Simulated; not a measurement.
Input for the program (plane-wave DFT, PAW):

```yaml
crystal:
  lattice:
    - [3.1908282746, 0.0, 0.0]
    - [0.0, 3.1908282746, 0.0]
    - [0.0, 0.0, 3.1908282746]
  atoms:
    - { symbol: Mg, position: [0.0, 0.0, 0.0] }
    - { symbol: Pd, position: [0.5, 0.5, 0.5] }
basis:
  ecutwfc: 420
kpoints:
  mp_grid: { grid: [14, 14, 14] }
hamiltonian:
  xc: pbesol
scf:
  occupations: { method: gaussian, width: 0.1 }
output:
  forces: true
  stress: true
  eigenvalues: true
```

Command:
```bash
dft run input.yaml --threads 1 --pin off --max-ram 1331MiB --backend cpu --events-out ev --progress --plain --runs-dir out
```

All numbers below come from DFT PBEsol, scalar-relativistic, plane waves, PAW.

From the run's log, abridged (iterations and final results):

```
SCF iter   1: F=—  HF=-8820.087251 eV  |F-HF|=—  |Δ(HF+E_count)|=         —  Δρ=9.32e-3  dr2=3.06e-2  ethr=1.77e-3  ⟨swp⟩=5.0  Hψ=9951  notcnv=0
SCF iter   2: F=—  HF=-8820.082678 eV  |F-HF|=—  |Δ(HF+E_count)|=   4.57e-3  Δρ=4.66e-3  dr2=8.66e-3  ethr=1.09e-4  ⟨swp⟩=1.0  Hψ=3121  notcnv=0
SCF iter   3: F=—  HF=-8820.080940 eV  |F-HF|=—  |Δ(HF+E_count)|=   1.74e-3  Δρ=4.39e-4  dr2=6.04e-5  ethr=3.09e-5  ⟨swp⟩=2.1  Hψ=2561  notcnv=0
SCF iter   4: F=—  HF=-8820.080916 eV  |F-HF|=—  |Δ(HF+E_count)|=   2.42e-5  Δρ=5.61e-5  dr2=3.89e-7  ethr=2.16e-7  ⟨swp⟩=2.2  Hψ=3063  notcnv=0
SCF iter   5: F=-8820.080916 eV  HF=-8820.080916 eV  |F-HF|=3.16e-8  |Δ(HF+E_count)|=   1.37e-7  Δρ=1.47e-5  dr2=4.62e-8  ethr=1.39e-9  ⟨swp⟩=2.0  Hψ=3682  notcnv=0
SCF iter   6: F=-8820.080916 eV  HF=-8820.080916 eV  |F-HF|=1.09e-10  |Δ(HF+E_count)|=   4.57e-9  Δρ=9.93e-7  dr2=1.98e-10  ethr=1.65e-10  ⟨swp⟩=2.3  Hψ=6978  notcnv=0
SCF 1 converged in 6 iterations: F = -8820.080916 eV  dr2 = 1.98e-10
SCF converged after 6 iterations
Free energy (F): -8820.080916 eV
Harris-Foulkes:  -8820.080916 eV  (|F-HF|=1.09e-10)
Internal energy: -8820.076856 eV  (E = F + TS)
E sigma→0 (E₀):  -8820.078886 eV
Entropy (-TS):   -0.004061 eV (-2.030 meV/atom)
Fermi energy:    13.038895 eV
--- Per-component energies (eV) ---
  E_band       = -539.011347
  E_kinetic    = 591.336318
  E_local      = -3555.845355  (includes V_loc(G=0)·N_el)
  E_nonlocal   = 315.025927
  E_hartree    = 1358.190406
  E_xc         = -196.985706
  E_vxc        = -249.178357  (∫ρ·V_xc dr)
  E_paw        = -3966.245468  (= ΣΔE_a)
  E_vpaw       = -356.731432  (= ΣTr[D̂ρ^β])
  E_aug_tail   = 0.000200  (compensation charges beyond the density's cutoff)
  E_ewald      = -3365.914563
  E_core_change = 0.361386  (= ΣΔE_core)
  E_smearing   = -0.004061  (= −TS)
--- Forces (eV/Å), atoms counted from 1 ---
  atom   1  Mg     0.00000000     0.00000000     0.00000000
  atom   2  Pd     0.00000000     0.00000000     0.00000000
--- Stress (GPa, compression-positive) ---
       -4.408924       0.000000       0.000000
        0.000000      -4.408924       0.000000
        0.000000       0.000000      -4.408924
  P = ⅓ Tr σ = -4.4089 GPa (-44.089 kbar)
--- Band table (eV; the first three rows and the last of 120) ---
  k-point 0: bands = ["-71.2495", "-61.6214", "-36.9920", "-36.9920", "-36.9920", "-28.5592", "-28.5592", "-28.5592", "5.5599", "9.1422", "9.1422", "11.0410", "11.0410", "11.0410", "19.9343", "19.9343", "19.9343", "22.7273"]
  k-point 1: bands = ["-71.2494", "-61.6213", "-36.9941", "-36.9918", "-36.9918", "-28.5601", "-28.5591", "-28.5591", "5.6432", "9.1583", "9.1763", "10.9996", "10.9996", "11.0456", "19.1882", "20.0489", "20.0489", "22.6700"]
  k-point 2: bands = ["-71.2491", "-61.6212", "-36.9999", "-36.9913", "-36.9913", "-28.5629", "-28.5591", "-28.5591", "5.8890", "9.2042", "9.2726", "10.8871", "10.8871", "11.0585", "17.8084", "20.3792", "20.3792", "22.5078"]
  k-point 119: bands = ["-71.2429", "-61.6184", "-37.0261", "-37.0261", "-37.0261", "-28.5752", "-28.5752", "-28.5752", "8.9646", "8.9646", "8.9646", "11.7526", "11.7526", "16.4280", "16.4280", "16.4280", "19.1445", "19.9817"]
```

Self-consistency was reached.

Cost: the PBEsol single point behind this (2 atoms in its input) took 3.7 s (wall time) on one thread (processor not recorded). The program was a development build.
